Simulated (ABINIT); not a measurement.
# NbC (Niobocarbide) (Fm-3m) in ABINIT: equation of state

How stiff is NbC (Niobocarbide) in PBEsol, and what volume does it want? The cell is scaled to several volumes.

All numbers are computed with ABINIT 10.8.3 (patched build); they aren't measurements. Logs are shortened: lines on timing, memory, paths and dates and some standing lists are left out, and cuts for length are marked. The log counts tension as positive stress, the text compression.

## 1. Starting point

It takes space group Fm-3m (No. 225, cubic). Conventional cell: a = 4.469 Å, b = 4.469 Å, c = 4.469 Å, α = 90.00°, β = 90.00°, γ = 90.00°. Around Nb (site symmetry m-3m) lie 6 C at 2.23 Å. C (site symmetry m-3m) has 6 Nb at 2.23 Å as nearest neighbours.

## 2. Equation of state, PBEsol

run.abi

```
# Datasets: one volume each
ndtset 7
scalecart1 3*0.9795861087
scalecart2 3*0.9864848297
scalecart3 3*0.9932883884
scalecart4 3*1.0000000000
scalecart5 3*1.0066227096
scalecart6 3*1.0131594038
scalecart7 3*1.0196128224

# Pseudopotentials
pp_dirpath "./"
pseudos "Nb.upf, C.upf"

# Structure
acell 3*1.0
rprim
     0.0000000000     4.2226875118     4.2226875118
     4.2226875118     0.0000000000     4.2226875118
     4.2226875118     4.2226875118     0.0000000000
ntypat 2
znucl 41 6
natom 2
typat 1 2
xred
     0.0000000000     0.0000000000     0.0000000000
     0.5000000000     0.5000000000     0.5000000000

# Plane-wave basis
ecut 41.0

# k points
kptopt 1
ngkpt 10 10 10
nshiftk 1
shiftk 0.0 0.0 0.0

# Exchange and correlation
ixc -116133

# Bands and occupations
nband 13
occopt 3
tsmear 0.05 eV

# SCF cycle
nstep 100
tolvrs 1.0e-10

# Output
iomode 3
prtwf 0
prtden 0
prteig 0
prtebands 0
```

Potentials or basis: PseudoDojo NC SR PBEsol v0.4.1 standard.

Command:

```sh
$ mpirun --bind-to none -np 4 abinit run.abi > log 2>&1
```

run.abo:

```text
.Version 10.8.3 of ABINIT
 DATASET    1 : space group Fm -3 m (#225); Bravais cF (face-center cubic)
================================================================================
 Values of the parameters that define the memory need for DATASET  1.
     intxc =       0    ionmov =       0      iscf =       7    lmnmax =       6
     lnmax =       6     mgfft =      36  mpssoang =       3    mqgrid =    3001
     natom =       2  nloc_mem =       1    nspden =       1   nspinor =       1
    nsppol =       1      nsym =      48    n1xccc =    2501    ntypat =       2
    occopt =       3   xclevel =       2
       mpw =        1797          nfft =       46656          nkpt =          47
================================================================================
================================================================================
[... 61 lines left out ...]
 DATASET    7 : space group Fm -3 m (#225); Bravais cF (face-center cubic)
================================================================================
 Values of the parameters that define the memory need for DATASET  7.
     intxc =       0    ionmov =       0      iscf =       7    lmnmax =       6
     lnmax =       6     mgfft =      36  mpssoang =       3    mqgrid =    3001
     natom =       2  nloc_mem =       1    nspden =       1   nspinor =       1
    nsppol =       1      nsym =      48    n1xccc =    2501    ntypat =       2
    occopt =       3   xclevel =       2
       mpw =        2017          nfft =       46656          nkpt =          47
================================================================================
================================================================================

--------------------------------------------------------------------------------
------------- Echo of variables that govern the present computation ------------
--------------------------------------------------------------------------------
 -outvars: echo values of preprocessed input variables --------
            acell      1.0000000000E+00  1.0000000000E+00  1.0000000000E+00 Bohr
              amu      9.29063800E+01  1.20110000E+01
             ecut      4.10000000E+01 Hartree
              ixc     -116133
           jdtset        1    2    3    4    5    6    7
         kptrlatt       10    0    0      0   10    0      0    0   10
          kptrlen1     5.84987464E+01
          kptrlen2     5.89107230E+01
          kptrlen3     5.93170167E+01
          kptrlen4     5.97178195E+01
          kptrlen5     6.01133133E+01
          kptrlen6     6.05036704E+01
          kptrlen7     6.08890545E+01
            natom           2
            nband          13
           ndtset           7
            ngfft          36      36      36
             nkpt          47
            nstep         100
             nsym          48
           ntypat           2
           occopt           3
           prtden           0
        prtebands           0
           prteig           0
            prtwf           0
            rprim1     0.0000000000E+00  4.1364860279E+00  4.1364860279E+00
                       4.1364860279E+00  0.0000000000E+00  4.1364860279E+00
                       4.1364860279E+00  4.1364860279E+00  0.0000000000E+00
            rprim2     0.0000000000E+00  4.1656171710E+00  4.1656171710E+00
                       4.1656171710E+00  0.0000000000E+00  4.1656171710E+00
                       4.1656171710E+00  4.1656171710E+00  0.0000000000E+00
            rprim3     0.0000000000E+00  4.1943464733E+00  4.1943464733E+00
                       4.1943464733E+00  0.0000000000E+00  4.1943464733E+00
                       4.1943464733E+00  4.1943464733E+00  0.0000000000E+00
            rprim4     0.0000000000E+00  4.2226875118E+00  4.2226875118E+00
                       4.2226875118E+00  0.0000000000E+00  4.2226875118E+00
                       4.2226875118E+00  4.2226875118E+00  0.0000000000E+00
            rprim5     0.0000000000E+00  4.2506531449E+00  4.2506531449E+00
                       4.2506531449E+00  0.0000000000E+00  4.2506531449E+00
                       4.2506531449E+00  4.2506531449E+00  0.0000000000E+00
            rprim6     0.0000000000E+00  4.2782555619E+00  4.2782555619E+00
                       4.2782555619E+00  0.0000000000E+00  4.2782555619E+00
                       4.2782555619E+00  4.2782555619E+00  0.0000000000E+00
            rprim7     0.0000000000E+00  4.3055063320E+00  4.3055063320E+00
                       4.3055063320E+00  0.0000000000E+00  4.3055063320E+00
                       4.3055063320E+00  4.3055063320E+00  0.0000000000E+00
          spgroup         225
           tolvrs      1.00000000E-10
           tsmear      1.83746611E-03 Hartree
            typat      1  2
           xangst1     0.0000000000E+00  0.0000000000E+00  0.0000000000E+00
                       2.1889341377E+00  2.1889341377E+00  2.1889341377E+00
           xangst2     0.0000000000E+00  0.0000000000E+00  0.0000000000E+00
                       2.2043496747E+00  2.2043496747E+00  2.2043496747E+00
           xangst3     0.0000000000E+00  0.0000000000E+00  0.0000000000E+00
                       2.2195525668E+00  2.2195525668E+00  2.2195525668E+00
           xangst4     0.0000000000E+00  0.0000000000E+00  0.0000000000E+00
                       2.2345499985E+00  2.2345499985E+00  2.2345499985E+00
           xangst5     0.0000000000E+00  0.0000000000E+00  0.0000000000E+00
                       2.2493487742E+00  2.2493487742E+00  2.2493487742E+00
           xangst6     0.0000000000E+00  0.0000000000E+00  0.0000000000E+00
                       2.2639553442E+00  2.2639553442E+00  2.2639553442E+00
           xangst7     0.0000000000E+00  0.0000000000E+00  0.0000000000E+00
                       2.2783758308E+00  2.2783758308E+00  2.2783758308E+00
            xcart1     0.0000000000E+00  0.0000000000E+00  0.0000000000E+00
                       4.1364860279E+00  4.1364860279E+00  4.1364860279E+00
            xcart2     0.0000000000E+00  0.0000000000E+00  0.0000000000E+00
                       4.1656171710E+00  4.1656171710E+00  4.1656171710E+00
            xcart3     0.0000000000E+00  0.0000000000E+00  0.0000000000E+00
                       4.1943464733E+00  4.1943464733E+00  4.1943464733E+00
            xcart4     0.0000000000E+00  0.0000000000E+00  0.0000000000E+00
                       4.2226875118E+00  4.2226875118E+00  4.2226875118E+00
            xcart5     0.0000000000E+00  0.0000000000E+00  0.0000000000E+00
                       4.2506531449E+00  4.2506531449E+00  4.2506531449E+00
            xcart6     0.0000000000E+00  0.0000000000E+00  0.0000000000E+00
                       4.2782555619E+00  4.2782555619E+00  4.2782555619E+00
            xcart7     0.0000000000E+00  0.0000000000E+00  0.0000000000E+00
                       4.3055063320E+00  4.3055063320E+00  4.3055063320E+00
             xred      0.0000000000E+00  0.0000000000E+00  0.0000000000E+00
                       5.0000000000E-01  5.0000000000E-01  5.0000000000E-01
            znucl       41.00000    6.00000

================================================================================

 chkinp: Checking input parameters for consistency, jdtset=   1.

 chkinp: Checking input parameters for consistency, jdtset=   2.

 chkinp: Checking input parameters for consistency, jdtset=   3.

 chkinp: Checking input parameters for consistency, jdtset=   4.
[... 18 lines left out ...]
 Real(R)+Recip(G) space primitive vectors, cartesian coordinates (Bohr,Bohr^-1):
 R(1)=  0.0000000  4.1364860  4.1364860  G(1)= -0.1208755  0.1208755  0.1208755
 R(2)=  4.1364860  0.0000000  4.1364860  G(2)=  0.1208755 -0.1208755  0.1208755
 R(3)=  4.1364860  4.1364860  0.0000000  G(3)=  0.1208755  0.1208755 -0.1208755
 Unit cell volume ucvol=  1.4155483E+02 bohr^3
 Angles (23,13,12)=  6.00000000E+01  6.00000000E+01  6.00000000E+01 degrees

 getcut: wavevector=  0.0000  0.0000  0.0000  ngfft=  36  36  36
         ecut(hartree)=     41.000   => boxcut(ratio)=   2.13500

--- Pseudopotential description ------------------------------------------------
- pspini: atom type   1  psp file is ./Nb.upf
12 -116133 2 -1 1660                          pspcod,pspxc,lmax,lloc,mmax
     nproj     2     2     2

- pspini: atom type   2  psp file is ./C.upf
12 -116133 1 -1 1248                          pspcod,pspxc,lmax,lloc,mmax
     nproj     2     2     0

   3.40282737E+02                                ecore*ucvol(ha*bohr**3)
--------------------------------------------------------------------------------

================================================================================

--- !BeginCycle
iteration_state: {dtset: 1, }
solver: {iscf: 7, nstep: 100, nline: 4, wfoptalg: 0, }
tolerances: {tolvrs: 1.00E-10, }
...

     iter   Etot(hartree)      deltaE(h)  residm     vres2
 ETOT  1  -67.984977826267    -6.798E+01 1.546E-01 1.726E+03
 ETOT  2  -67.754989395799     2.300E-01 3.179E-02 3.064E+03
 ETOT  3  -68.300172791154    -5.452E-01 1.320E-02 6.960E+00
 ETOT  4  -68.300971260258    -7.985E-04 4.814E-03 3.165E+00
 ETOT  5  -68.300344873067     6.264E-04 1.089E-03 5.499E+00
 ETOT  6  -68.301242228581    -8.974E-04 1.014E-03 7.844E-01
 ETOT  7  -68.301391037338    -1.488E-04 2.519E-04 7.433E-03
 ETOT  8  -68.301392462885    -1.426E-06 2.420E-04 8.167E-05
 ETOT  9  -68.301392478017    -1.513E-08 1.517E-04 1.906E-07
 ETOT 10  -68.301392478047    -3.020E-11 1.202E-04 5.922E-10
 ETOT 11  -68.301392478048    -8.669E-13 2.354E-04 3.209E-11
[... 978 lines left out ...]
 Cartesian components of stress tensor (hartree/bohr^3)
  sigma(1 1)=  6.61205915E-04  sigma(3 2)=  0.00000000E+00
  sigma(2 2)=  6.61205915E-04  sigma(3 1)=  0.00000000E+00
  sigma(3 3)=  6.61205915E-04  sigma(2 1)=  0.00000000E+00

-Cartesian components of stress tensor (GPa)         [Pressure= -1.9453E+01 GPa]
- sigma(1 1)=  1.94533497E+01  sigma(3 2)=  0.00000000E+00
- sigma(2 2)=  1.94533497E+01  sigma(3 1)=  0.00000000E+00
- sigma(3 3)=  1.94533497E+01  sigma(2 1)=  0.00000000E+00

== END DATASET(S) ==============================================================
================================================================================

 -outvars: echo values of variables after computation  --------
            acell      1.0000000000E+00  1.0000000000E+00  1.0000000000E+00 Bohr
           etotal1    -6.8301392478E+01
           etotal2    -6.8302801285E+01
           etotal3    -6.8303439552E+01
           etotal4    -6.8303383798E+01
           etotal5    -6.8302704413E+01
           etotal6    -6.8301462851E+01
           etotal7    -6.8299716537E+01
            fcart1    -0.0000000000E+00 -0.0000000000E+00 -0.0000000000E+00
                      -0.0000000000E+00 -0.0000000000E+00 -0.0000000000E+00
            fcart2    -0.0000000000E+00 -0.0000000000E+00 -0.0000000000E+00
                      -0.0000000000E+00 -0.0000000000E+00 -0.0000000000E+00
            fcart3    -0.0000000000E+00 -0.0000000000E+00 -0.0000000000E+00
                      -0.0000000000E+00 -0.0000000000E+00 -0.0000000000E+00
            fcart4    -0.0000000000E+00 -0.0000000000E+00 -0.0000000000E+00
                      -0.0000000000E+00 -0.0000000000E+00 -0.0000000000E+00
            fcart5    -0.0000000000E+00 -0.0000000000E+00 -0.0000000000E+00
                      -0.0000000000E+00 -0.0000000000E+00 -0.0000000000E+00
            fcart6    -0.0000000000E+00 -0.0000000000E+00 -0.0000000000E+00
                      -0.0000000000E+00 -0.0000000000E+00 -0.0000000000E+00
            fcart7    -0.0000000000E+00 -0.0000000000E+00 -0.0000000000E+00
                      -0.0000000000E+00 -0.0000000000E+00 -0.0000000000E+00
            rprim1     0.0000000000E+00  4.1364860279E+00  4.1364860279E+00
[... 30 lines left out ...]
           strten6     5.0233096587E-04  5.0233096587E-04  5.0233096587E-04
                       0.0000000000E+00  0.0000000000E+00  0.0000000000E+00
           strten7     6.6120591549E-04  6.6120591549E-04  6.6120591549E-04
                       0.0000000000E+00  0.0000000000E+00  0.0000000000E+00
           xangst1     0.0000000000E+00  0.0000000000E+00  0.0000000000E+00
                       2.1889341377E+00  2.1889341377E+00  2.1889341377E+00
           xangst2     0.0000000000E+00  0.0000000000E+00  0.0000000000E+00
                       2.2043496747E+00  2.2043496747E+00  2.2043496747E+00
           xangst3     0.0000000000E+00  0.0000000000E+00  0.0000000000E+00
                       2.2195525668E+00  2.2195525668E+00  2.2195525668E+00
           xangst4     0.0000000000E+00  0.0000000000E+00  0.0000000000E+00
                       2.2345499985E+00  2.2345499985E+00  2.2345499985E+00
           xangst5     0.0000000000E+00  0.0000000000E+00  0.0000000000E+00
                       2.2493487742E+00  2.2493487742E+00  2.2493487742E+00
           xangst6     0.0000000000E+00  0.0000000000E+00  0.0000000000E+00
                       2.2639553442E+00  2.2639553442E+00  2.2639553442E+00
           xangst7     0.0000000000E+00  0.0000000000E+00  0.0000000000E+00
                       2.2783758308E+00  2.2783758308E+00  2.2783758308E+00
             xred      0.0000000000E+00  0.0000000000E+00  0.0000000000E+00
                       5.0000000000E-01  5.0000000000E-01  5.0000000000E-01
 Calculation completed.
```

Run time: 74 s. Hardware: 4 MPI ranks of Intel Xeon Platinum 8488C (Sapphire Rapids), shared host; peak memory 0.4 GiB.

Results:

| Quantity | Value |
| --- | --- |
| Equilibrium volume | 11.03 Å³/atom |
| Bulk modulus | 320 GPa |
| Pressure derivative of the bulk modulus | 4.2 |

Energy against volume, from the lowest point:
```tsv
volume (Å³/atom)	energy (meV/atom)
10.488	27.85
10.711	8.68
10.934	0.00
11.158	0.76
11.381	10.00
11.604	26.89
11.827	50.65
```

Caveat: pressures at fixed basis lie under the slope of the energies.
